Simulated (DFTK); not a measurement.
Set up this calculation in DFTK 0.8.2, as the native input.

* Task: band structure
* Functional: TASK
* Potentials or basis: cp2k.nc.sr.pbe.v0_1.semicore.gth (PBE, GTH)
* Cutoff: 1061 eV
* k mesh: 5 × 5 × 3
* Occupations: fermi-dirac, width 0.05 eV
* Spin: no spin polarisation
* Valence electrons: S 6, Sn 4
* SCF tolerance on the density: 1e-06

The structure of SnS2 (Berndtite-2T) lies in SnS2.xyz:

```xyz
3
Lattice="3.6390000000 0.0000000000 0.0000000000 -1.8195000000 3.1514664444 0.0000000000 0.0000000000 0.0000000000 5.8680000000" Properties=species:S:1:pos:R:3 pbc="T T T"
Sn     0.0000000000      0.0000000000      0.0000000000
S      1.8195000002      1.0504888147      4.4010000000
S     -0.0000000002      2.1009776297      1.4670000000
```

The input as run:

run.jl

```julia
using DFTK
using PseudoPotentialData
using Unitful, UnitfulAtomic
using LinearAlgebra, Printf
include("save.jl")
disable_threading()

lines     = readlines("SnS2.xyz")
cell_ang  = reshape(parse.(Float64, split(match(r"Lattice=\"([^\"]+)\"", lines[2])[1])), 3, 3)
lattice   = austrip(1u"Å") * cell_ang
symbols   = [Symbol(split(l)[1]) for l in lines[3:end]]
positions = [round.(cell_ang \ parse.(Float64, split(l)[2:4]); digits=9) for l in lines[3:end]]
pseudopotentials = PseudoFamily("cp2k.nc.sr.pbe.v0_1.semicore.gth")
elements = Dict(s => ElementPsp(s, pseudopotentials) for s in unique(symbols))
atoms    = [elements[s] for s in symbols]

build_model(lattice, positions; symmetries=true) =
    model_DFT(lattice, atoms, positions;
              functionals=[:mgga_x_task, :lda_c_pw],
              temperature=austrip(0.05u"eV"),
              smearing=Smearing.FermiDirac(),
              symmetries)
Ecut  = 39.0  # hartree
kgrid = [5, 5, 3]
tol   = 1e-6
to_GPa = ustrip(uconvert(u"GPa", 1u"hartree/bohr^3"))

model = build_model(lattice, positions)
basis = PlaneWaveBasis(model; Ecut, kgrid)
display(basis)
scfres = self_consistent_field(basis;
                               tol,
                               nbandsalg=AdaptiveBands(model; n_bands_converge=13))
display(scfres.energies)
@printf "Fermi level: %.6f eV\n" ustrip(auconvert(u"eV", something(scfres.εF, NaN)))
forces = compute_forces_cart(scfres)
println("Forces (eV/Å)")
for (s, f) in zip(symbols, forces)
    @printf "%-3s %12.6f %12.6f %12.6f\n" s ustrip.(auconvert.(u"eV/Å", f))...
end
stress = compute_stresses_cart(scfres)
println("Stress (GPa)")
display(round.(stress * to_GPa; digits=4))
println("Levels at the first k-point (eV): ", round.(ustrip.(auconvert.(u"eV", scfres.eigenvalues[1][1:scfres.n_bands_converge])); digits=4))
save_scf!(scfres; forces, stress)

points = Dict("G" => [0.0, 0.0, 0.0], "A" => [0.0, 0.0, 0.5], "H" => [0.3333333333, 0.3333333333, 0.5], "K" => [0.3333333333, 0.3333333333, 0.0], "L" => [0.5, 0.0, 0.5], "M" => [0.5, 0.0, 0.0])
segments = [("G", "M", 6), ("M", "K", 4), ("K", "G", 7), ("G", "A", 3), ("A", "L", 6), ("L", "H", 4), ("H", "A", 7), ("L", "M", 3), ("K", "H", 3)]
kcoords = vcat([[points[a] + t * (points[b] - points[a]) for t in range(0, 1, n)] for (a, b, n) in segments]...)
bands = compute_bands(scfres, ExplicitKpoints(kcoords); n_bands=15, tol=1e-5)
for (k, ε) in zip(bands.basis.kpoints, bands.eigenvalues)
    @printf "%d %8.4f %8.4f %8.4f " k.spin k.coordinate...
    println(join([@sprintf("%9.4f", e) for e in ustrip.(auconvert.(u"eV", ε .- scfres.εF))]))
end
results["band_energies"] = rows(bands.eigenvalues); results["band_kpoints"] = rows(kcoords)
```

Potentials or basis: cp2k.nc.sr.pbe.v0_1.semicore.gth (PBE, GTH).

Run with:

```bash
$ julia --threads=1 run.jl  # save.jl only writes the numbers to a file and isn't shown; printed stress counts tension as positive; times include loading and compiling
```

It gave:

| Item | Value |
| --- | --- |
| Largest force | 0.182 eV/Å |
| Band gap on the k mesh | 2.05 eV, indirect (least direct gap 2.73 eV) |
| Band gap along the path | 2.05 eV, indirect (least direct gap 2.67 eV) |

Caveat: the cutoff is short for these potentials, so energies and forces aren't converged, fitted volumes are rough and the log's stress (off by 3 to 10 GPa or more in trials) isn't used; the program warned that the kinetic-energy density falls under its von Weizsäcker bound, which can give unphysical results; the potentials were made for another functional, which shifts forces and pressure; spin-orbit coupling is left out, which moves the levels of the heavy elements.

Run time: 2.8 min on 1 thread of AMD EPYC 9R45 96-Core Processor (Zen 5), on a shared host, peak memory 1.8 GiB.
